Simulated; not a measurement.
CaCl2: the effect of functional

Crystal: CaCl2.

```xyz
6
Lattice="6.4052 0.0000 0.0000 0.0000 6.4052 0.0000 0.0000 0.0000 4.1843" Properties=species:S:1:pos:R:3 pbc="T T T"
Ca    0.0000    0.0000    0.0000
Ca    3.2026    3.2026    2.0922
Cl    1.2605    5.1447    2.0922
Cl    1.9421    1.9421    0.0000
Cl    5.1447    1.2605    2.0922
Cl    4.4631    4.4631    0.0000
```

The cell comes from a database or a generator and needn't be the stable form of this composition.

Alike in all runs:

- Program: an electronic-structure code
- Task: band structure
- Potentials or basis: all-electron LAPW, scalar-relativistic
- Basis error allowed: 0.002 eV/atom
- k mesh: 4 × 4 × 7
- Occupations: fermi-dirac, width 0.05 eV
- Spin: no spin polarisation

```csv
functional,cutoff,gap on the mesh (eV),pressure (GPa)
LDA,171 eV (chosen from the basis error),5.05,-2.8
PBEsol,172 eV (chosen from the basis error),5.23,-1.1
r2SCAN,172 eV (chosen from the basis error),?,?
```

Q: What does the run with functional r2SCAN give?

A: gap on the mesh 5.92 eV; pressure -0.2 GPa.

Wall times with 6 atoms in the input: LDA band structure, 23 s; PBEsol band structure, 23 s; r2SCAN band structure, 24 s. They ran on 4 threads of Intel Xeon at 2.5 GHz (Skylake/Cascade Lake). Each time covers all that its run computed. The hosts were shared, and the program was a development build.
